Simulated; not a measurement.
All numbers below come from DFT PBE, scalar-relativistic, plane waves, PAW, and for the lanthanide a 4f-in-core norm-conserving potential. All cells share a 630 eV cutoff and Γ-centred k meshes spaced about 0.3 Å⁻¹ or finer (0.25 for metals, 2π included). No spin polarisation.

These are static total energies at zero pressure.

Two relaxed structures of DyZn:

A.

```
Dy Zn
1.0
     1.80521    1.04224    4.41840
    -1.80521    1.04224    4.41840
     0.00000   -2.08447    4.41840
Dy Zn
1 1
Cartesian
  0.0000 0.0000 6.6276
  0.0000 0.0000 0.0000
```

B.

```
Dy Zn
1.0
     3.55624    0.00000    0.00000
     0.00000    3.55624    0.00000
     0.00000    0.00000    3.55624
Dy Zn
1 1
Direct
  0.50000 0.50000 0.50000
  0.00000 0.00000 0.00000
```

Task: Which would you expect to be lower, and how large is the difference?

Result: B is lower, by 217 meV/atom. A has the CuPt (L1_1) type, space group R-3m (No. 166), 24.9 Å³/atom and no gap on its mesh; B has the caesium chloride type, space group Pm-3m (No. 221), 22.5 Å³/atom and no gap. Counting all near atoms (those within 1.25 times the shortest distance at each site; a plus sign parts nearer from farther groups), A has Dy 6+6, Zn 6+6 and B has Dy 8+6, Zn 8+6. The denser one is the lower, and pressure would at first widen the difference. Both come from trial cells of a structure search. B has the structure into which a cell as deposited in COD relaxes.

With atoms moved at random, B came back. A had no clear such test and can be a saddle point.

The lanthanide is trivalent by construction, without f bands, f moments or other valences.

Wall time of the runs, where recorded: PBE cell relaxation (4 runs, 2 atoms), 28 to 64 s each on one thread; PBE phonon run, 11 min on 3 threads. They ran on Arm Neoverse V1. Launch command of the longest: `dft run input.yaml --threads 3 --pin off --max-ram 8448MiB --backend cpu --events-out ev --progress --plain --runs-dir out`. This isn't a like-for-like benchmark. The hosts were shared, and the program was a development build.
